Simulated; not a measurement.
# Si3W5: one candidate structure, part 3 of 3

Where does Si3W5 go from the start given, structure listed in a database for this formula (I4/mcm, No. 140)?

DFT PBE, scalar-relativistic, plane waves, PAW. The steps go on from the part before.

**4. The relaxation**

Contents of input.yaml:

```yaml
crystal:
  lattice:
    - [-4.8388804097, 4.8388804097, 2.4855427328]
    - [4.8388804097, -4.8388804097, 2.4855427328]
    - [4.8388804097, 4.8388804097, -2.4855427328]
  atoms:
    - { symbol: Si, position: [0.75, 0.75, 0.0] }
    - { symbol: Si, position: [0.25, 0.25, 0.0] }
    - { symbol: Si, position: [0.1678352968, 0.3321647032, 0.5] }
    - { symbol: Si, position: [0.6678352968, 0.1678352968, 0.8356705936] }
    - { symbol: Si, position: [0.3321647032, 0.8321647032, 0.1643294064] }
    - { symbol: Si, position: [0.8321647032, 0.6678352968, 0.5] }
    - { symbol: W, position: [0.7763545398, 0.9242252315, 0.7005797713] }
    - { symbol: W, position: [0.2236454602, 0.0757747685, 0.2994202287] }
    - { symbol: W, position: [0.75, 0.25, 0.5] }
    - { symbol: W, position: [0.25, 0.75, 0.5] }
    - { symbol: W, position: [0.9242252315, 0.2236454602, 0.1478706917] }
    - { symbol: W, position: [0.0757747685, 0.7763545398, 0.8521293083] }
    - { symbol: W, position: [0.7236454602, 0.4242252315, 0.1478706917] }
    - { symbol: W, position: [0.5757747685, 0.7236454602, 0.2994202287] }
    - { symbol: W, position: [0.4242252315, 0.2763545398, 0.7005797713] }
    - { symbol: W, position: [0.2763545398, 0.5757747685, 0.8521293083] }
basis:
  ecutwfc: 420
kpoints:
  mp_grid: { grid: [8, 8, 8] }
hamiltonian:
  xc: pbe
scf:
  occupations: { method: gaussian, width: 0.1 }
output:
  forces: true
  stress: true
  eigenvalues: true
relax:
  adjacent_minimum: "off"
  f_tol: 0.01
  max_steps: 80
  cell: { stress_tol: 0.05 }
```

Command:

```console
$ dft run input.yaml --threads 1 --pin off --max-ram 2560MiB --backend cpu --events-out ev --progress --plain --runs-dir out
```

Standard output:

```text
Warning: RAYON_NUM_THREADS=1 ignored (pool sized by the plan → 1); use --threads N
Engine: dft, x86_64-unknown-linux-gnu
Pseudopotentials: kind: paw
Pseudopotential: Si, paw, valence charge 4, recommended cutoff 420 eV (normal), Si.paw
Pseudopotential: W, paw, valence charge 14, recommended cutoff 420 eV (normal), W.paw
Functional definition: PBE
  parameter kappa = 0.804
  parameter beta = 0.06672455060314922
  exchange = pbe_x(kappa = kappa, mu = beta*pi^2/3)
  correlation = pbe_c(beta = beta)
Crystal: 16 atoms, lattice volume = 232.794 Å³
Basis set: ecut = 420 eV, 4541 PW (Γ), exchange–correlation on 100×100×100 points (8 copies of the dense FFT grid, shifted against one another)
Bands: 99, of which v1, the nominal top of the filled ones, is band 82 counted from 1 (81 counted from 0)
Symmetry: 16 space group operations
Space group: I4/mcm (ITA 140), of the structure as read, at distance tolerance 6.2e-5 Å
k-points: 59 of 512
Non-local potential: Si, projectors of the file, l = 0: 2, l = 1: 2, l = 2: 2
Non-local potential: W, projectors of the file, l = 0: 3, l = 1: 2, l = 2: 2, l = 3: 1
PAW form: soft (Blöchl's): semilocal exchange-correlation on the pseudo side does not see the compensation charge
PAW one-centre angular grid: Si, 110 points (default); XC on 64 Gauss nodes
PAW one-centre angular grid: W, 590 points (default); XC on 64 Gauss nodes
Initial density: superposition of atomic densities (neutral atoms: chi_scale 0, normalization atom), corrected by the library's trained network
Initial wavefunctions: pseudopotential atomic-orbital guess
Functional: x = pbe(κ = 0.804, μ = 0.2195149727645171), c = pbe(β = 0.06672455060314922)
SCF iter   1: F=—  HF=-107665.810235 eV  |F-HF|=—  |Δ(HF+E_count)|=         —  Δρ=6.37e-3  dr2=1.40e-1  ethr=1.77e-3  ⟨swp⟩=6.4  Hψ=23484  notcnv=0
preconditioner: auto → Kerker (q_TF=auto, 2.574 Å⁻¹)  [metal: Δε(μ)=0.002 eV  Ē_g=6.048 eV  σ=0.100 eV  W_gap=0.01  n_scr=54 (ndim 8)  ℏωp=22.3 eV  f_vac=0.000  D(μ)=7.16/eV (n_scr^D=52)]
SCF iter   2: F=—  HF=-107665.792604 eV  |F-HF|=—  |Δ(HF+E_count)|=   1.76e-2  Δρ=3.59e-3  dr2=4.37e-2  ethr=8.51e-5  ⟨swp⟩=1.1  Hψ=6741  notcnv=0  defer=3
SCF iter   3: F=—  HF=-107665.786081 eV  |F-HF|=—  |Δ(HF+E_count)|=   6.52e-3  Δρ=4.57e-4  dr2=5.31e-4  ethr=2.66e-5  ⟨swp⟩=2.0  Hψ=7141  notcnv=0  defer=3
SCF iter   4: F=—  HF=-107665.786020 eV  |F-HF|=—  |Δ(HF+E_count)|=   6.08e-5  Δρ=1.13e-4  dr2=4.59e-5  ethr=3.24e-7  ⟨swp⟩=2.0  Hψ=7859  notcnv=0  defer=3
SCF iter   5: F=—  HF=-107665.786181 eV  |F-HF|=—  |Δ(HF+E_count)|=   1.60e-4  Δρ=2.22e-5  dr2=1.67e-6  ethr=2.80e-8  ⟨swp⟩=2.0  Hψ=6999  notcnv=0  defer=3
SCF iter   6: F=—  HF=-107665.786180 eV  |F-HF|=—  |Δ(HF+E_count)|=   1.91e-7  Δρ=4.15e-6  dr2=1.07e-7  ethr=6.10e-11  ⟨swp⟩=11.1  Hψ=27528  notcnv=0
SCF iter   7: F=-107665.786180 eV  HF=-107665.786180 eV  |F-HF|=1.11e-9  |Δ(HF+E_count)|=   1.72e-8  Δρ=8.01e-7  dr2=1.82e-9  ethr=6.10e-11  ⟨swp⟩=4.0  Hψ=17328  notcnv=0
SCF 1 converged in 7 iterations: F = -107665.786180 eV  dr2 = 1.82e-9
relax step   1: F+E_penalty+E_count = -107665.78618040 eV  Δ(F+E_penalty+E_count) = +0.000e0 eV  max|allowed force component| = 5.729e-2 eV/Å  Δτ_max = 0.0000 Å  P = -0.171 GPa  Ω = 232.794 Å³  (7 SCF iters, dr2 threshold 1.00e-7 eV, accepted)
[... 13 lines left out ...]
relax step   2: F+E_penalty+E_count = -107665.78729176 eV  Δ(F+E_penalty+E_count) = -1.111e-3 eV  max|allowed force component| = 4.074e-2 eV/Å  Δτ_max = 0.0086 Å  P = +0.411 GPa  Ω = 232.369 Å³  energy of the carried Pulay correction = +1.580e-4 eV  (6 SCF iters, dr2 threshold 2.19e-7 eV, accepted)
[... 12 lines left out ...]
relax step   3: F+E_penalty+E_count = -107665.78804904 eV  Δ(F+E_penalty+E_count) = -7.573e-4 eV  max|allowed force component| = 3.158e-3 eV/Å  Δτ_max = 0.0028 Å  P = -0.030 GPa  Ω = 232.726 Å³  energy of the carried Pulay correction = +2.516e-5 eV  (6 SCF iters, dr2 threshold 4.56e-7 eV, accepted)
[... 16 lines left out ...]
relax step   4: F+E_penalty+E_count = -107665.78801884 eV  Δ(F+E_penalty+E_count) = +3.020e-5 eV  max|allowed force component| = 3.154e-3 eV/Å  Δτ_max = 0.0000 Å  P = -0.030 GPa  Ω = 232.726 Å³  stress off target by 3.63e-2 GPa  SCF on the basis re-selected at this cell (its energy is not comparable with the rows above)  (8 SCF iters)
basis re-selected at this cell: Δ(F+E_penalty+E_count) = +3.020e-5 eV, ΔP = -0.000 GPa vs the last step (what re-selecting the basis moved, of the pressure what is left beyond the Pulay correction that the steps carried, after the strain that the cell walked since its last selection, with what the two solves' SCF thresholds leave and, on support functions, any second-order correction that the steps lacked; it is no measure of the basis error at this ecutwfc). This SCF's stress stands 3.63e-2 GPa from its target on what of the cell is left free (relax.cell.stress_tol is 5.00e-2 GPa) and its largest allowed force component is 3.15e-3 eV/Å (relax.f_tol is 1.00e-2 eV/Å): within both
SCF converged after 8 iterations
Free energy (F): -107665.788019 eV
Harris-Foulkes:  -107665.788019 eV  (|F-HF|=2.91e-11)
Internal energy: -107665.749578 eV  (E = F + TS)
E sigma→0 (E₀):  -107665.768798 eV
Entropy (-TS):   -0.038441 eV (-2.403 meV/atom)
Fermi energy:    19.678042 eV
--- Per-component energies (eV) ---
  E_band       = -940.792532
  E_kinetic    = 4781.330973
  E_local      = -7767.246825  (includes V_loc(G=0)·N_el)
  E_nonlocal   = 157.738347
  E_hartree    = 2922.704017
  E_xc         = -3015.018486
  E_vxc        = -2688.265896  (∫ρ·V_xc dr)
  E_paw        = -88704.716684  (= ΣΔE_a)
  E_vpaw       = -1269.756551  (= ΣTr[D̂ρ^β])
  E_aug_tail   = -0.000612  (compensation charges beyond the density's cutoff)
  E_ewald      = -16040.540308
  E_smearing   = -0.038441  (= −TS)
  E_closure    = 0.000000  (closes the sum)
  Σ components = -107665.788019   (vs F -107665.788019, Δ=0.00e0)
--- Forces (eV/Å), atoms counted from 1 ---
  atom   1  Si    -0.00000000     0.00000000     0.00000000
  atom   2  Si    -0.00000000     0.00000000     0.00000000
  atom   3  Si     0.00009743    -0.00009743     0.00000000
  atom   4  Si    -0.00009743    -0.00009743     0.00000000
  atom   5  Si     0.00009743     0.00009743     0.00000000
  atom   6  Si    -0.00009743     0.00009743     0.00000000
  atom   7  W      0.00095134     0.00315350     0.00000000
  atom   8  W     -0.00095134    -0.00315350     0.00000000
  atom   9  W      0.00000000     0.00000000     0.00000000
  atom  10  W      0.00000000     0.00000000     0.00000000
  atom  11  W     -0.00315350     0.00095134     0.00000000
  atom  12  W      0.00315350    -0.00095134     0.00000000
  atom  13  W      0.00095134    -0.00315350     0.00000000
  atom  14  W     -0.00315350    -0.00095134     0.00000000
  atom  15  W      0.00315350     0.00095134     0.00000000
  atom  16  W     -0.00095134     0.00315350    -0.00000000
  max |Σ_I F_I| component: 1.52e-17 eV/Å
--- Stress (GPa, compression-positive) ---
       -0.036317       0.000000      -0.000000
        0.000000      -0.036317      -0.000000
        0.000000       0.000000      -0.017387
  P = ⅓ Tr σ = -0.0300 GPa (-0.300 kbar)
--- Band table (eV; the first three rows and the last of 59) ---
  k-point 0: bands = ["-54.5496", "-54.5269", "-54.5269", "-54.5066", "-54.5026", "-54.4907", "-54.4889", "-54.4889", "-54.4778", "-54.3079", "-19.8387", "-19.0789", "-19.0755", "-19.0755", "-19.0755", "-19.0755", "-19.0716", "-19.0003", "-18.9319", "-18.9122", "-18.9122", "-18.8627", "-18.8222", "-18.8194", "-18.7690", "-18.7690", "-18.6915", "-18.6615", "-18.6615", "-18.6584", "-18.6250", "-18.6250", "-18.6161", "-18.5508", "-18.5508", "-18.5375", "-18.5283", "-18.5283", "-18.5092", "-17.7968", "6.9272", "9.1220", "10.1622", "10.4143", "10.4143", "12.2549", "12.3846", "12.3846", "12.5747", "12.8161", "14.1627", "14.2062", "14.4811", "14.4811", "14.6507", "14.7001", "14.7549", "14.7549", "15.3364", "15.3364", "15.4376", "15.4376", "15.6300", "15.7915", "15.8643", "16.1396", "16.2669", "16.2669", "16.7434", "16.7855", "17.1689", "17.1689", "17.2953", "17.4973", "17.5998", "18.2132", "18.2132", "18.9033", "19.2486", "19.2486", "20.0112", "20.0112", "20.0251", "20.2423", "20.6361", "20.8212", "20.8212", "20.9177", "20.9808", "21.4501", "21.7958", "22.0455", "22.1027", "22.1027", "22.1645", "22.2623", "22.2623", "22.6434", "22.6680"]
[... 3 lines left out ...]
--- Relaxed structure (3 steps of the walk, 3 accepted, 1 SCFs on fresh bases) ---
  F+E_penalty+E_count = -107665.78801884 eV   max|allowed force component| = 3.154e-3 eV/Å   (the final SCF, on the basis selected at the relaxed cell)
  cell:  # Å, volume = 232.7259 Å³
    - [-4.835525075858643, 4.835525075858643, 2.4882701874882494]
    - [4.835525075858643, -4.835525075858643, 2.4882701874882494]
    - [4.835525075858643, 4.835525075858643, -2.4882701874882494]
  atoms:
    - { symbol: Si, position: [0.75, 0.75, 3.7810216644364636e-20] }
    - { symbol: Si, position: [0.24999999999999997, 0.24999999999999997, 3.781021664436464e-20] }
    - { symbol: Si, position: [0.16804501859462861, 0.33195498140537133, 0.49999999999999994] }
    - { symbol: Si, position: [0.6680450185946285, 0.1680450185946286, 0.8360900371892571] }
    - { symbol: Si, position: [0.3319549814053714, 0.8319549814053713, 0.1639099628107427] }
    - { symbol: Si, position: [0.8319549814053713, 0.6680450185946285, 0.5] }
    - { symbol: W, position: [0.7760568953616473, 0.9247741852311391, 0.7008310805927865] }
    - { symbol: W, position: [0.22394310463835254, 0.07522581476886102, 0.2991689194072136] }
    - { symbol: W, position: [0.75, 0.24999999999999997, 0.5] }
    - { symbol: W, position: [0.24999999999999997, 0.75, 0.5] }
    - { symbol: W, position: [0.9247741852311389, 0.22394310463835243, 0.14871728986949156] }
    - { symbol: W, position: [0.0752258147688611, 0.7760568953616476, 0.8512827101305085] }
    - { symbol: W, position: [0.7239431046383524, 0.4247741852311389, 0.1487172898694915] }
    - { symbol: W, position: [0.575225814768861, 0.7239431046383524, 0.2991689194072135] }
    - { symbol: W, position: [0.424774185231139, 0.27605689536164746, 0.7008310805927864] }
    - { symbol: W, position: [0.27605689536164746, 0.5752258147688609, 0.8512827101305084] }
```

Wall time 3.1 min (1 thread of Intel Xeon 6975P-C (Granite Rapids), shared host); peak memory 1.2 GiB.

Relaxation path:

```csv
step,energy from step 1 (eV/cell),largest force component (eV/Å),pressure (GPa),volume (Å³)
1,0.0000,0.0573,-0.17,232.79
2,-0.0011,0.0407,0.41,232.37
3,-0.0019,0.0032,-0.03,232.73
4,-0.0018,0.0032,-0.03,232.73
```

Step 1 is the start. Step 4 repeats the geometry before it on a plane-wave basis chosen anew for that cell, so its energy need not be comparable with the rows above.

Lengths and angles in the start's conventional setting:

|  | before | after | change |
| --- | --- | --- | --- |
| a (Å) | 9.678 | 9.671 | -0.1 % |
| b (Å) | 9.678 | 9.671 | -0.1 % |
| c (Å) | 4.971 | 4.977 | +0.1 % |
| volume (Å³/atom) | 14.55 | 14.55 | 0.0 % |
| shortest distance (Å) | 2.486 | 2.488 | +0.1 % |
| space group (0.01 Å) | I4/mcm | I4/mcm | same |

Forces and stress were held to the start's 16 operations: a distortion of lower symmetry was not tested.

**5. Results**

What follows sums up all 3 parts. Changes of volume or cell count from the first structure of part 1.

Formation energies count from the elements, computed with the same settings in runs not shown here.

```
                          quantity                                                                      value
               cell (conventional)  a = 9.671 Å, b = 9.671 Å, c = 4.977 Å, α = 90.00°, β = 90.00°, γ = 90.00°
                       space group                                                           I4/mcm (No. 140)
                            volume                                                              14.55 Å³/atom
                   gap on the mesh                                                               none (metal)
formation energy from the elements                                                             -0.167 eV/atom
```

**Reading.** The space group stayed I4/mcm, and from the first guess the volume went from 14.32 to 14.55 Å³/atom. With -0.17 eV/atom it lies under the elements, which doesn't yet make it stable against other compounds of them. The runs treat W without spin-orbit coupling.
